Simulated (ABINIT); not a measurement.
Write the native input for ABINIT 10.8.3 (patched build) that does the following.

| Property | Result |
| --- | --- |
| Task | band structure |
| Functional | PBE |
| Potentials or basis | JTH PAW PBE v2.0 |
| Cutoff | 680 eV |
| k mesh | 10 × 10 × 10 |
| Occupations | fermi-dirac, width 0.05 eV |
| Spin | spin-orbit coupling, no magnetisation |
| Fine-grid cutoff | 1278.94 eV |
| Exchange and correlation inside the PAW spheres | full angular mesh (pawxcdev 0, this build's default; the released program takes 1) |

Crystal: TaN.

```
Ta N
1.0
     0.00000    2.21132    2.21132
     2.21132    0.00000    2.21132
     2.21132    2.21132    0.00000
Ta N
1 1
Direct
  0.50000 0.50000 0.50000
  0.00000 0.00000 0.00000
```

The cell comes from a database or a generator and needn't be the stable form of this composition.

One way to write it, as run:

run.abi

```
# Datasets: ground state, then fixed potential
ndtset 2

# Pseudopotentials
pp_dirpath "./"
pseudos "Ta.GGA_PBE-JTH.xml, N.GGA_PBE-JTH.xml"

# Structure
acell 3*1.0
rprim
     0.0000000000     4.1787948431     4.1787948431
     4.1787948431     0.0000000000     4.1787948431
     4.1787948431     4.1787948431     0.0000000000
ntypat 2
znucl 73 7
natom 2
typat 1 2
xred
     0.5000000000     0.5000000000     0.5000000000
     0.0000000000     0.0000000000     0.0000000000

# Plane-wave basis
ecut 25.0
pawecutdg 47.0

# Exchange and correlation
ixc 11

# Bands and occupations
occopt 3
tsmear 0.05 eV

# Spin
nspinor 2
nspden 1
pawspnorb 1

# SCF cycle
nstep 100

# Output
iomode 3
prtwf 0
prteig 0
prtebands 0
enunit 1
prtden1 1

# Dataset 1
kptopt1 4
ngkpt1 10 10 10
nshiftk1 1
shiftk1 0.0 0.0 0.0
nband1 26
tolvrs1 1.0e-9

# Dataset 2: bands along G-X-W-K-G-L-U-W-L-K
iscf2 -2
getden2 1
nband2 34
nbdbuf2 2
tolwfr2 1.0e-12
kptopt2 -9
ndivsm2 6
prteig2 1
kptbounds2
     0.0000000000     0.0000000000     0.0000000000
     0.5000000000     0.0000000000     0.5000000000
     0.5000000000     0.2500000000     0.7500000000
     0.3750000000     0.3750000000     0.7500000000
     0.0000000000     0.0000000000     0.0000000000
     0.5000000000     0.5000000000     0.5000000000
     0.6250000000     0.2500000000     0.6250000000
     0.5000000000     0.2500000000     0.7500000000
     0.5000000000     0.5000000000     0.5000000000
     0.3750000000     0.3750000000     0.7500000000
```

Potentials or basis: JTH PAW PBE v2.0.

The run is started by

```bash
$ abinit run.abi > log 2>&1
```

Results of the run:

```yaml
Band_gap_on_the_k_mesh: none (metal or under the smearing width)
Valence_electrons_inside_the_program's_atomic_spheres: Ta 10.71; N 2.54
```

Run time: 5 min on 1 thread of Arm Neoverse V2 (shared host), peak memory 0.19 GiB.
